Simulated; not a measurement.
Task: a convergence test of the k-point mesh of CaHCl, space group P4/nmm, with the program through its Python package. Give the script and its output. Level of theory (first run): PBE, PAW, cutoff 510 eV, 2×2×1 k-points, fixed occupations. The script varies mesh: (2, 2, 1), (3, 3, 2), (4, 4, 2), (5, 5, 3), (6, 6, 4), (7, 7, 4).

```cif
data_structure
_symmetry_space_group_name_H-M 'P 1'
_symmetry_Int_Tables_number 1
_cell_length_a 3.8510
_cell_length_b 3.8510
_cell_length_c 6.8610
_cell_angle_alpha 90.000
_cell_angle_beta 90.000
_cell_angle_gamma 90.000
_cell_volume 101.75
loop_
_atom_site_label
_atom_site_type_symbol
_atom_site_fract_x
_atom_site_fract_y
_atom_site_fract_z
_atom_site_occupancy
Ca1 Ca 0.00000 0.50000 0.14600 1
Ca2 Ca 0.50000 0.00000 0.85400 1
H1 H 0.00000 0.00000 0.00000 1
H2 H 0.50000 0.50000 0.00000 1
Cl1 Cl 0.00000 0.50000 0.69500 1
Cl2 Cl 0.50000 0.00000 0.30500 1
```

`cahcl_kconv.py`:
```python
import warnings

import dft as az

FILLING = "Fixed"
CUTOFF_EV = 510
FUNCTIONAL = "pbe"


def main() -> None:
    warnings.simplefilter("ignore", az.DeckWarning)

    cahcl = (
        az.Lattice.from_parameters(3.851, 3.851, 6.861, alpha=90, beta=90, gamma=90)
        .space_group(129, hermann_mauguin="P4/nmm", origin_choice=1)
        .atom("Ca", [0.0, 0.5, 0.146])
        .atom("H", [0.0, 0.0, 0.0])
        .atom("Cl", [0.0, 0.5, 0.695])
    )

    calculation = cahcl.calculation()
    calculation = calculation.occupations(FILLING)
    calculation = calculation.basis(CUTOFF_EV)
    calculation = calculation.functional(FUNCTIONAL).stress()

    rows = []
    for value in [(2, 2, 1), (3, 3, 2), (4, 4, 2), (5, 5, 3), (6, 6, 4), (7, 7, 4)]:
        data = calculation.kpoints(mesh=value).run(threads=1).report
        rows.append((value, data["free_energy_ev"] / len(data["lattice"]["sites"]), data["n_iterations"], sum(data["stress_gpa"][i][i] for i in range(3)) / 3, data["n_kpoints"]))

    print("        mesh   F/atom (eV)    iterations       P (GPa)      k-points")
    for row in rows:
        print(f"{str(row[0]):>12s}  {row[1]:12.5f}  {row[2]:12d}  {row[3]:12.3f}  {row[4]:12d}")

    for row in rows[:-1]:
        shift = 1000 * (row[1] - rows[-1][1])
        print(f"{row[0]}: {shift:+.2f} meV/atom" + ("  (within 5 meV)" if abs(shift) < 5 else ""))


if __name__ == "__main__":
    main()
```

Running `python cahcl_kconv.py` prints:
```text
        mesh   F/atom (eV)    iterations       P (GPa)      k-points
   (2, 2, 1)    -972.12365             6         5.120             3
   (3, 3, 2)    -972.16800             6         4.069             6
   (4, 4, 2)    -972.16965             6         4.026            12
   (5, 5, 3)    -972.17003             6         4.014            12
   (6, 6, 4)    -972.17004             6         4.013            30
   (7, 7, 4)    -972.17004             6         4.013            30
(2, 2, 1): +46.39 meV/atom
(3, 3, 2): +2.04 meV/atom  (within 5 meV)
(4, 4, 2): +0.39 meV/atom  (within 5 meV)
(5, 5, 3): +0.01 meV/atom  (within 5 meV)
(6, 6, 4): +0.00 meV/atom  (within 5 meV)
```

From 3×3×2 on it stays within 5 meV an atom of the value at 7×7×4; the first row (2×2×1) is off by 46.4 meV and the last but one by 0.00 meV. The pressure moves from 5.12 to 4.01 GPa.

Notes:
- Pressure is positive in compression.
- The structure is a deposited one; some such entries were measured under pressure or heat, so a shift against it needn't be the functional's error alone.
- Shifts are counted from the finest mesh, which is itself no proven limit.
- Timing: 7.3 s on 1 thread of AMD EPYC 9R14 (Zen 4), with other jobs on the host, peak memory 0.46 GiB.

(Lines on the test bed's own set-up are left out of the output.)
